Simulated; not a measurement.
BiAu₂: the change of energy above relaxed cell and pressure with volume per atom

Results calculated with an electronic-structure code, not measured. Plane-wave density functional theory, PAW datasets, Gaussian smearing 0.05 eV: one cell in which all forces lie under 0.002 eV/angstrom; stress (xx yy zz yz xz xy) and pressure positive in compression; site moments are of spin alone; formation energy from the elements run alike, uncorrected.

Cell of the first row (space group Fd-3m, No. 227):
```
cell vectors (Å)
   0.0000     3.9666     3.9666
   3.9666     0.0000     3.9666
   3.9666     3.9666     0.0000
atoms (fractions of the cell vectors)
Bi  0.50000  0.50000  0.50000
Bi  0.75000  0.75000  0.75000
Au  0.12500  0.12500  0.12500
Au  0.62500  0.12500  0.12500
Au  0.12500  0.12500  0.62500
Au  0.12500  0.62500  0.12500
```

Settings of every row: paw set soft_2; functional PBE; spin treatment none; moment partition spheres; spin axis none; wave cutoff 420 eV; k mesh 6x6x6; SCF start atoms; lower state search light; symmetry use detected.

Atom first moment, atom hubbard u: 0 on all atoms.

Limits: formation energy without spin-orbit coupling on heavy elements.

| row | volume per atom (Å³) | energy above relaxed cell (meV per atom) | pressure (GPa) | formation energy (eV per atom) |
| --- | --- | --- | --- | --- |
| 1 | 20.803 | ? | ? | ? |
| 2 | 21.081 | 13.93 | 4.99 | -0.0341 |
| 3 | 21.133 | 12.38 | 4.68 | -0.0356 |
| 4 | 21.573 | 2.99 | 2.20 | -0.045 |
| 5 | 21.783 | 0.82 | 1.13 | -0.0472 |
| 6 | 22.013 | 0 | 0.02 | -0.048 |
| 7 | 22.454 | 2.64 | -1.90 | -0.0454 |
| 8 | 22.894 | 10.23 | -3.58 | -0.0378 |
| 9 | 23.554 | 29.57 | -5.72 | -0.0184 |
| 10 | 24.215 | 56.9 | -7.47 | 0.0089 |

Question: what energy above relaxed cell and pressure should row 1 give?

Worked fit of energy above relaxed cell. Take u = (V_r/V)^(2/3) − 1 with V_r = 22.013 Å³ an atom, which is twice the finite (Eulerian) strain; such expansions in the strain, on which the Birch-Murnaghan equation of state is built, carry the rest volume and the bulk modulus. The shown rows have u = 0.02926, 0.02757, 0.01355, 0.00703, 0, -0.01314, -0.02582, -0.04411, -0.06158. Least squares give energy above relaxed cell = 0.001 + 3.8 × u + 15804.5 × u² + 11967 × u³ meV per atom; a parabola predicts inner rows, each left out in turn, worse (root mean square 0.29 against 0.015 meV per atom). The rows lie off it by -0.01, 0.01, 0.01, 0.01, 0.00, -0.01, 0.00, 0.01, 0.00. Its lowest point lies at u = -0.0001, or V = 22.02 Å³ an atom, and the curvature there gives the bulk modulus at fixed shape and fractions, B = (4/9)(1 + u)² E″(u)/V = 102 GPa. The withheld row has u = 0.03841, so the fit gives 0.001 + 3.8 × (0.03841) + 15804.5 × (0.03841)² + 11967 × (0.03841)³ = 24.14 meV per atom.

The calculation gave 24.14 meV per atom. The fit meets it to the printed digit. This row lies beyond the range of the fit.

Worked fit of pressure. Take u = (V_r/V)^(2/3) − 1 with V_r = 22.013 Å³ an atom, which is twice the finite (Eulerian) strain; such expansions in the strain, on which the Birch-Murnaghan equation of state is built, carry the rest volume and the bulk modulus. The shown rows have u = 0.02926, 0.02757, 0.01355, 0.00703, 0, -0.01314, -0.02582, -0.04411, -0.06158. Least squares give pressure = 0.022 + 153.3 × u + 549.4 × u² + 577 × u³ GPa; a parabola predicts inner rows, each left out in turn, worse (root mean square 0.015 against 0.0026 GPa). All shown rows lie on it to the printed digit. The pressure vanishes at u = -0.0001, or V = 22.02 Å³ an atom, and there the bulk modulus at fixed shape and fractions is B = −V dP/dV = (2/3)(1 + u) dP/du = 102 GPa. The withheld row has u = 0.03841, so the fit gives 0.022 + 153.3 × (0.03841) + 549.4 × (0.03841)² + 577 × (0.03841)³ = 6.75 GPa.

The calculation gave 6.76 GPa. The fit lies 0.01 GPa (0.07 % of the column's range) below it, one unit of the last digit. This row lies beyond the range of the fit.

The other values of row 1: formation energy -0.0239 eV per atom.

Run times: 10 timed runs behind this (PBE single point; inputs of 6 atoms) took 1.5 to 2.4 s of wall time each (median 1.6 s), on 4 threads of Arm Neoverse V2. Launch command: `dft run input.yaml --threads 4 --pin off --max-ram 7168MiB --backend cpu --events-out ev --progress --plain --runs-dir out`. The hosts were shared, so the times are rough. The program was a development build.
